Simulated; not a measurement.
**TeRh: the effect of functional**

TeRh:

```
CELL_PARAMETERS angstrom
3.99000 0.00000 0.00000
-1.99500 3.45544 0.00000
0.00000 0.00000 5.66000
ATOMIC_POSITIONS crystal
Te 0.66667 0.33333 0.75000
Te 0.33333 0.66667 0.25000
Rh 0.00000 0.00000 0.50000
Rh 0.00000 0.00000 0.00000
```

Alike in all runs:

* Program: an electronic-structure code
* Task: band structure
* Potentials or basis: all-electron LAPW, scalar-relativistic
* Cutoff: 253 eV (chosen from the basis error)
* Basis error allowed: 0.002 eV/atom
* k mesh: 8 × 8 × 5
* Occupations: fermi-dirac, width 0.05 eV
* Spin: no spin polarisation

| functional | pressure (GPa) |
| --- | --- |
| PBEsol | ? |
| LDA | -3.1 |
| r2SCAN | 3.4 |

Question: What does the run with functional PBEsol give?

Answer: Pressure -0.2 GPa.

Cost: 3 timed runs behind this (inputs of 4 atoms) took 39 to 44 s of wall time each, on 2 threads of Arm Neoverse V1. The hosts were shared, so the times are rough. The program was a development build.
